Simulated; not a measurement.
Set up this calculation, as the native input.

| Item | Value |
| --- | --- |
| Task | band structure |
| Functional | revPBE |
| Potentials or basis | built-in PAW |
| Cutoff | 420 eV (not typed: the program's choice for these potentials) |
| k mesh | 6 × 6 × 6 |
| Occupations | fermi-dirac, width 0.05 eV |
| Spin | no spin polarisation |
| Path | [["G", "X", "M", "G", "R", "X"], ["M", "R"]] |
| Points for each segment of the path | 14 |

ZrPbO3:

```
Pb Zr O
1.0
     4.20893    0.00000    0.00000
     0.00000    4.20893    0.00000
     0.00000    0.00000    4.20893
Pb Zr O
1 1 3
Direct
  0.50000 0.50000 0.50000
  0.00000 0.00000 0.00000
  0.00000 0.50000 0.00000
  0.00000 0.00000 0.50000
  0.50000 0.00000 0.00000
```

The cell is a database's computed one.

These files were run (other wordings do the same):

input.yaml

```yaml
crystal:
  lattice:
    - [4.208933, 0.0, 0.0]
    - [0.0, 4.208933, 0.0]
    - [0.0, 0.0, 4.208933]
  atoms:
    - { symbol: Pb, position: [0.5, 0.5, 0.5] }
    - { symbol: Zr, position: [0.0, 0.0, 0.0] }
    - { symbol: O, position: [0.0, 0.5, 0.0] }
    - { symbol: O, position: [0.0, 0.0, 0.5] }
    - { symbol: O, position: [0.5, 0.0, 0.0] }
hamiltonian:
  xc: revpbe
  pseudopotentials: { kind: paw }
kpoints:
  mp_grid: { grid: [6, 6, 6] }
  band_path:
    path:
      - [[0.0, 0.0, 0.0], [0.0, 0.5, 0.0], [0.5, 0.5, 0.0], [0.0, 0.0, 0.0], [0.5, 0.5, 0.5], [0.0, 0.5, 0.0]]
      - [[0.5, 0.5, 0.0], [0.5, 0.5, 0.5]]
    npoints: 14
scf:
  occupations: { method: fermi_dirac, width: 0.05 }
  n_extra_bands: 12
output:
  forces: true
  stress: true
  eigenvalues: true
  fatbands: true
```

Potentials or basis: built-in PAW.

Command:

```bash
$ dft run input.yaml --threads 2 --pin off --max-ram 5632MiB --backend cpu --events-out ev --progress --plain --runs-dir out
```

It gave:

```
Pressure                : 0.0 GPa
Band gap on the k mesh  : 2.35 eV, indirect (least direct gap 2.49 eV)
Band gap along the path : 2.35 eV, indirect (least direct gap 2.49 eV)
```

Caveat: the pressure holds a Pulay correction of +0.5 GPa for the finite cutoff; spin-orbit coupling is left out, which as a rule narrows the gap of such compounds by several tenths of an eV; the PAW data sets come from PBE, with cores solved anew for the run's functional, which leaves a small shift of forces and pressure.

It took 5.1 s on 2 threads of AMD EPYC 7R13 Processor (Zen 3) (shared host), peak memory 0.45 GiB.
